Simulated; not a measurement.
TiPd:

```
Pd Ti
1.0
     2.78078    0.00000    0.00000
     0.00000    4.55759    0.00000
    -0.25839    0.00000    4.88431
Pd Ti
2 2
Direct
  0.51180 0.25000 0.18446
  0.48820 0.75000 0.81554
  0.95479 0.25000 0.70033
  0.04521 0.75000 0.29967
```

The cell comes from a database or a generator and needn't be the stable form of this composition.

Base run:

| Property | Result |
| --- | --- |
| Program | unnamed code |
| Functional | PBEsol |
| Potentials or basis | all-electron LAPW, scalar-relativistic |
| Cutoff | 245 eV (chosen from the basis error) |
| Basis error allowed | 0.002 eV/atom |
| k mesh | 10 × 6 × 6 |
| Occupations | fermi-dirac, width 0.05 eV |
| Spin | no spin polarisation |

Its results: pressure -4.0 GPa; largest force 0.009 eV/Å.

**Question.** The run is repeated on the same cell with these changes: functional from PBEsol to r2SCAN. What comes out?

**Answer.** Pressure -0.4 GPa; largest force 0.041 eV/Å.

Wall times with 4 atoms in the input: PBEsol band structure, 57 s; r2SCAN band structure, 61 s. They ran on 2 threads of Arm Neoverse V2. The times give a sense of scale, and aren't a controlled comparison. The hosts were shared with other jobs. The program was a development build.
